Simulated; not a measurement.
A crystal relaxed with r2SCAN+rVV10 has space group Fm-3m (No. 225) and a = 6.603 Å.

```json
{"atom": "Xx", "site": "4a", "x": "0.0000", "y": "0.0000", "z": "0.0000"}
{"atom": "Br", "site": "4b", "x": "0.5000", "y": "0.0000", "z": "0.0000"}
```

The r2SCAN gap is direct at L: 2.37 eV. With HSE06 the gap is 2.71 eV and direct, at L. Meshes: r2SCAN 6×6×6, HSE06 4×4×4. r2SCAN's ε∞ is 4.7 in all directions.

Question: Which element is Xx?
A. Al
B. Tl
C. Ga
D. B

Answer: B. Xx is Tl: TlBr (Fm-3m) from a database of computed structures. Tl has 6 Br at 3.30 Å; Br has 6 Tl at 3.30 Å.

The values are computed, spin-unpolarised, and not measurements.

Spin-orbit coupling is left out; in compounds of Pb, Bi, Tl or Hg it can lower a gap by up to about 1 eV, split its edges or invert the bands.

The meshes of the hybrids are coarse, so their gaps aren't converged to the digits shown.

Timing: 8 timed runs behind this (inputs of 2 atoms) needed 1.7 to 85 s of wall time each (median 18 s), on 2 threads of Arm Neoverse N1. The hosts were shared, and the program was a development build.
